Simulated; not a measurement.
AlN: from supercell energies to defect levels (N vacancy)

Method: DFT PBE, scalar-relativistic, plane waves, PAW. Run with 420 eV cutoff, 2×2×2 k-mesh, Gaussian smearing of 0.01 eV, collinear spin in charge 0, +2 alone.

Host crystal, relaxed:

```
Al N
1.0
     0.00000    2.20159    2.20159
     2.20159    0.00000    2.20159
     2.20159    2.20159    0.00000
Al N
1 1
Direct
  0.00000 0.00000 0.00000
  0.75000 0.75000 0.75000
```

The N vacancy was set at (0.750, 0.750, 0.750) of the host cell, in a supercell of 16 sites (171 Å³), relaxed at fixed cell in each charge q. The host's Kohn–Sham gap is 3.31 eV and its static dielectric constant 8.7 (mean). For each charge: the supercell's free energy over the neutral one with q electrons exchanged at the valence band top, F(q) − F(0) + qE_v; the image-charge term; and the term that aligns the potential far from the defect with the host's.

```csv
q,F(q) − F(0) + qE_v (eV),image charge (eV),alignment (eV)
+2,-2.721,1.732,-1.172
+1,-2.148,0.433,-0.507
0,0.000,0.000,0.000
```

Problem. Add the terms and find the levels between neighbouring charges, ε(q/q′) = [A(q′) − A(q)]/(q − q′), with and without the two corrections.

Solution. A(q): -2.161 eV for +2, -2.221 eV for +1, 0.000 eV for 0.
```json
{"level": "(+2/+1)", "corrected (eV over E_v)": "-0.06", "uncorrected (eV)": "0.57"}
{"level": "(+1/0)", "corrected (eV over E_v)": "2.22", "uncorrected (eV)": "2.15"}
```

As a check, a point charge in a simple cubic cell of this volume has q²αe²/(2εL) = 0.425 q² eV (e² = 14.40 eV Å, α = 2.837, L = 5.55 Å); the shape of the real cell can change it somewhat. The term grows as q², so it pushes donor levels down and acceptor levels up. The program doubts the alignment for q = +2, +1, so levels beside it are uncertain by about that term.

Problem. Which of these charges is lowest with the Fermi level at the valence band top, at mid-gap and at the conduction band bottom?

Solution. The line A(q) + qE_F that lies lowest gives the charge: +1 at E_F = 0.00 eV, +1 at E_F = 1.66 eV, 0 at E_F = 3.31 eV. (+2/+1) falls outside this Kohn–Sham gap, so the change of charge isn't reached within it; the real gap is usually wider and may hold a localised level, while a level that comes from a carrier in the host's bands only marks the band edge and moves with it. In charge +2, 0 the cell has partly filled levels, from a carrier spread over the host's bands, a defect level that the small cell broadens into a band, or a degenerate defect level that the symmetric start can't split, so the levels beside it are doubtful. In charge +2 the extra carrier may sit in the host's bands, sampled away from their edge; a term of -0.06 eV would put the level beside it at that edge (it also undoes corrections that don't apply to a spread carrier) and isn't included above. Charges beyond those computed could lie lower near the band edges.

Problem. The neutral defect forms at 4.77 eV with atoms taken from and returned to the elements. What are the formation energies at those three Fermi levels, and what share of sites would hold the defect at 1200 K with E_F at mid-gap, if the host still stood at that temperature?

Solution. E_f = E_f(0) + A(q) + qE_F = 2.55, 4.21, 4.77 eV. In the dilute limit the share is exp(−E_f/k_BT) = exp(−4.208/0.1034) = 2.1×10⁻¹⁸, leaving out degeneracy and vibrational entropy. This is the N-rich limit; a poorer supply of N lowers E_f, in a binary host by up to its heat of formation per N atom. The small cell and the narrow Kohn–Sham gap leave errors of tenths of an eV or more, which change the share by orders of magnitude.

This zinc-blende form isn't the usual stable structure of the compound.

Time and hardware: 6 of the runs behind this needed 0.45 to 5.6 s of wall time each (median 3 s), on 1 to 4 threads of Arm Neoverse V2 (where recorded). For example: PBE single point (16 atoms), 0.45 s on 4 threads; PBE relaxation (3 runs, 15 atoms), 2.5 to 5.6 s each on 4 threads. Launch command of the longest: `dft run input.yaml --threads 4 --pin off --max-ram 8192MiB --backend cpu --events-out ev --progress --plain --runs-dir out`. Each time covers all that its run computed. Some machines were shared, and the program was a development build.
